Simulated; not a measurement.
**Ti2AlC (P6_3/mmc), work and stress of cleavage**

All numbers below come from DFT r2SCAN, scalar-relativistic, plane waves, PAW. The runs took a 500 eV cutoff, a Γ-centred 14×14×3 mesh and Gaussian smearing (0.15 eV). No spin polarisation. Energies are free energies at this smearing, counted from the undisturbed cell; pressure is positive in compression.

The undisturbed cell (relaxed at this level; it needn't be the usual structure):

```yaml
crystal:
  lattice:
    - [-3.05474, 0.00000, 0.00000]
    - [-1.52737, -2.64548, 0.00000]
    - [0.00000, 0.00000, 13.71823]
  atoms:
    - { symbol: Ti, position: [0.33333, 0.33333, 0.91671] }
    - { symbol: Ti, position: [0.66667, 0.66667, 0.41671] }
    - { symbol: Ti, position: [0.66667, 0.66667, 0.74979] }
    - { symbol: Ti, position: [0.33333, 0.33333, 0.24979] }
    - { symbol: Al, position: [0.33333, 0.33333, 0.58325] }
    - { symbol: Al, position: [0.66667, 0.66667, 0.08325] }
    - { symbol: C, position: [0.00000, 0.00000, 0.83325] }
    - { symbol: C, position: [0.00000, 0.00000, 0.33325] }
```

The cut lies on the cell's a–b face, a (0 0 1) plane (indices in the standard cell, whose axes needn't be the Cartesian ones shown) of area 8.08 Å², between layers 2.28 Å apart. Vector c is lengthened by d along the normal with the atoms' Cartesian places fixed: one unrelaxed cut a cell. The traction is positive where the two halves pull on each other.

```
d (Å) energy (J/m²) traction (GPa)
-0.30           0.50           -36.7
-0.15           0.11           -15.7
 0.00           0.00             0.1
 0.25           0.23            16.7
 0.50           0.76            24.4
 0.75           1.41            26.7
 1.00           2.07            25.6
 1.50           3.19            18.6
 2.00           3.88             8.7
 3.00           4.22             1.2
 4.50           4.30             0.2
 6.00           4.32             0.0
```

Task: What are the work of separation and the cleavage stress, and do they fit the universal binding curve?

Result: The energy levels off near W ≈ 4.32 J/m² (the traction is down to 0.0 GPa), the energy of the two unrelaxed faces, 2.16 J/m² each on average. The largest sampled traction is 26.7 GPa at d = 0.75 Å, and a parabola through it and its two neighbours peaks at σ_max ≈ 26.7 GPa, d ≈ 0.80 Å. The curve E = W[1 − (1 + d/ℓ)exp(−d/ℓ)] peaks in traction at d = ℓ with σ_max = W/(eℓ); with 1 J/m² per Å = 10 GPa this W and σ_max give ℓ = 0.60 Å. A parabola through that curve at the same three d peaks at 0.59 Å, against 0.80 Å here, so the traction peaks further out than on that curve. Real crystals break at far lower stress, because cracks concentrate it, and on the plane of lowest W, which needn't be this one.

The cut is rigid; relaxing the faces lowers these energies and usually the stresses.

In a metal these slopes depend on the k mesh and the smearing.

Cost: 12 runs of about 11 core-minutes in all, on Intel Xeon Platinum 8259CL (Skylake/Cascade Lake) (shared hosts).